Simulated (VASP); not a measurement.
# YSb (Fm-3m) in VASP: notebook, part 2 of 2

VASP 6.6.1.

## 3. Relaxation of cell and atoms, PBE

This run uses another cell than the first one, of 29.65 Å³/atom, 0.991 times its volume.

Contents of INCAR:

```
SYSTEM = YSb
PREC = Accurate
ENCUT = 600
EDIFF = 1E-6
ISMEAR = -1
SIGMA = 0.02
LREAL = .False.
LASPH = .True.
NELM = 100
ALGO = Normal
ISIF = 3
LWAVE = .False.
LCHARG = .False.
GGA = PE
IBRION = 2
NSW = 80
EDIFFG = -0.005
```

Contents of KPOINTS:

```
Automatic mesh
0
Gamma
  6 6 6
  0 0 0
```

Contents of POSCAR:

```
YSb
1.0
    0.0000000000      3.0950000000      3.0950000000
    3.0950000000      0.0000000000      3.0950000000
    3.0950000000      3.0950000000      0.0000000000
Y Sb
1 1
Direct
    0.5000000000      0.5000000000      0.5000000000
    0.0000000000      0.0000000000      0.0000000000
```

Potentials or basis: VASP PAW PBE potentials, release 64 (Y_sv, Sb).

The run is started by

```sh
> cat potpaw_PBE.64/Y_sv/POTCAR potpaw_PBE.64/Sb/POTCAR > POTCAR
> mpirun -np 1 vasp_std > vasp.out
```

It took 35 s on 1 thread of Intel Xeon Platinum 8488C (Sapphire Rapids), shared host; peak memory 0.22 GiB.

The run converged. Its results:

- Free energy: -12.9104 eV
- Relaxed volume: 29.93 Å³/atom
- Relaxed cell: a = 4.391 Å, b = 4.391 Å, c = 4.391 Å, α = 60.00°, β = 60.00°, γ = 60.00°
- Space group after relaxing (to 0.05 Å): Fm-3m (No. 225)
- Energy gained by relaxing: 0.5 meV/atom
- Ionic steps: 3
- Pressure after relaxing: 0.0 GPa
- Band gap on the k mesh: none (metal or under the smearing width)

Step by step:
```csv
step,energy change (eV),largest force (eV/Å),pressure (GPa),volume (Å³)
1,0.0000,0.0000,0.57,59.29
2,-0.0006,0.0000,-0.33,60.21
3,-0.0010,0.0000,0.00,59.86
```

Final structure:
```xyz
2
Lattice="0.0000 3.1049 3.1049 3.1049 0.0000 3.1049 3.1049 3.1049 0.0000" Properties=species:S:1:pos:R:3 pbc="T T T"
Y     3.1049    3.1049    3.1049
Sb    0.0000    0.0000    0.0000
```

Levels at points of the mesh, in eV from the Fermi level:
| k point | band 4 | band 5 | band 6 | band 7 | band 8 | band 9 | band 10 | band 11 | band 12 |
| --- | --- | --- | --- | --- | --- | --- | --- | --- | --- |
| (0.00, 0.00, 0.00) | -22.73 | -9.62 | 0.91 | 0.91 | 0.91 | 1.27 | 1.27 | 1.27 | 1.84 |
| (0.50, 0.00, 0.00) | -22.73 | -8.18 | -3.98 | -1.58 | -1.58 | 3.03 | 3.03 | 3.28 | 3.52 |
| (0.50, 0.50, 0.00) | -22.76 | -8.47 | -2.70 | -0.56 | -0.56 | -0.24 | 2.65 | 3.02 | 3.68 |

Spin-orbit coupling is left out, which matters for the levels of Sb. Zero-point motion and thermal expansion aren't in these numbers.

## 4. Single point, PBE

Contents of INCAR:

```
PREC = Accurate
ENCUT = 520
EDIFF = 1E-7
ISMEAR = -1
SIGMA = 0.02
LREAL = False
LASPH = True
NELM = 80
ALGO = Normal
ISIF = 2
LWAVE = False
LCHARG = True
GGA = PE
LELF = True
LVHAR = True
NBANDS = 15
```

Contents of KPOINTS:

```
Automatic mesh
0
Gamma
  8 8 8
```

Contents of POSCAR:

```
YSb
1.0
    0.0000000000      3.1063554947      3.1063554947
    3.1063554947      0.0000000000      3.1063554947
    3.1063554947      3.1063554947      0.0000000000
Y Sb
1 1
Direct
    0.5000000000      0.5000000000      0.5000000000
    0.0000000000      0.0000000000      0.0000000000
```

Potentials or basis: VASP PAW PBE potentials, release 64 (Y_sv, Sb).

The run is started by

```sh
> cat potpaw_PBE.64/Y_sv/POTCAR potpaw_PBE.64/Sb/POTCAR > POTCAR
> mpirun -np 1 vasp_std > vasp.out
```

OUTCAR:

```text
PREC = Accurate
   ENCUT = 520
   EDIFF = 1E-7
   ISMEAR = -1
   LREAL = False
   LASPH = True
   NELM = 80
   ISIF = 2
   GGA = PE

 ion  position               nearest neighbor table
   1  0.500  0.500  0.500-   2 3.11   2 3.11   2 3.11   2 3.11   2 3.11   2 3.11
   2  0.000  0.000  0.000-   1 3.11   1 3.11   1 3.11   1 3.11   1 3.11   1 3.11

  LATTYP: Found a face centered cubic cell.
 ALAT       =     6.2127109894

  Lattice vectors:

[... 619 lines left out ...]

------------------------ aborting loop because EDIFF is reached ----------------------------------------

  FORCE on cell =-STRESS in cart. coord.  units (eV):
  Direction    XX          YY          ZZ          XY          YZ          ZX
  --------------------------------------------------------------------------------------
  -------------------------------------------------------------------------------------
  Total       -0.0732894     -0.0732894     -0.0732894      0.0000000      0.0000000      0.0000000
  in kB       -1.9587018     -1.9587018     -1.9587018      0.0000000      0.0000000      0.0000000
  external PRESSURE =      -1.9587018 kB  Pullay stress =       0.0000000 kB

 VOLUME and BASIS-vectors are now :
 -----------------------------------------------------------------------------
  energy-cutoff  :      520.00
  volume of cell :       59.95
      direct lattice vectors                 reciprocal lattice vectors
     0.000000000  3.106355495  3.106355495    -0.160960328  0.160960328  0.160960328
     3.106355495  0.000000000  3.106355495     0.160960328 -0.160960328  0.160960328
     3.106355495  3.106355495  0.000000000     0.160960328  0.160960328 -0.160960328

 POSITION                                       TOTAL-FORCE (eV/Angst)
 -----------------------------------------------------------------------------------
      3.10636      3.10636      3.10636        -0.000000     -0.000000      0.000000
      0.00000      0.00000      0.00000         0.000000      0.000000     -0.000000
 -----------------------------------------------------------------------------------
    total drift:                                0.000000      0.000000      0.000000

  FREE ENERGIE OF THE ION-ELECTRON SYSTEM (eV)
  ---------------------------------------------------
  free  energy   TOTEN  =       -12.9159513642 eV

  energy  without entropy=      -12.9152830293  energy(sigma->0) =      -12.91561720
```

It took 36 s on 1 thread of Intel Xeon Platinum 8488C (Sapphire Rapids), shared host; peak memory 0.22 GiB.

Results:

| Item | Value |
| --- | --- |
| Free energy | -12.9160 eV |
| Pressure | -0.2 GPa |
| Band gap on the k mesh | none (metal or under the smearing width) |

Levels at points of the mesh, in eV from the Fermi level:
| k point | band 4 | band 5 | band 6 | band 7 | band 8 | band 9 | band 10 | band 11 | band 12 | band 13 |
| --- | --- | --- | --- | --- | --- | --- | --- | --- | --- | --- |
| (0.00, 0.00, 0.00) | -22.88 | -9.77 | 0.75 | 0.75 | 0.75 | 1.12 | 1.12 | 1.12 | 1.69 | 1.69 |
| (0.50, 0.00, 0.00) | -22.88 | -8.34 | -4.13 | -1.73 | -1.73 | 2.88 | 2.88 | 3.13 | 3.37 | 6.04 |
| (0.50, 0.50, 0.00) | -22.91 | -8.62 | -2.85 | -0.71 | -0.71 | -0.39 | 2.50 | 2.86 | 3.53 | 3.53 |

## 5. Summary

| task | cell | k mesh | cutoff (eV) | gap on the mesh (eV) | pressure (GPa) |
| --- | --- | --- | --- | --- | --- |
| single point | Fm-3m, 29.93 Å³/atom | 6 × 6 × 6 | 520 | none | 0.0 |
| relaxation of cell and atoms | relaxed | 6 × 6 × 6 | 600 | none | 0.0 |
| single point | Fm-3m, 29.97 Å³/atom | 8 × 8 × 8 | 520 | none | -0.2 |

Alike in all rows: level PBE; potentials or basis VASP PAW PBE potentials, release 64 (Y_sv, Sb); no spin polarisation; smearing fermi-dirac 0.02 eV.

Absolute energies hang on the potentials; compare differences alone.
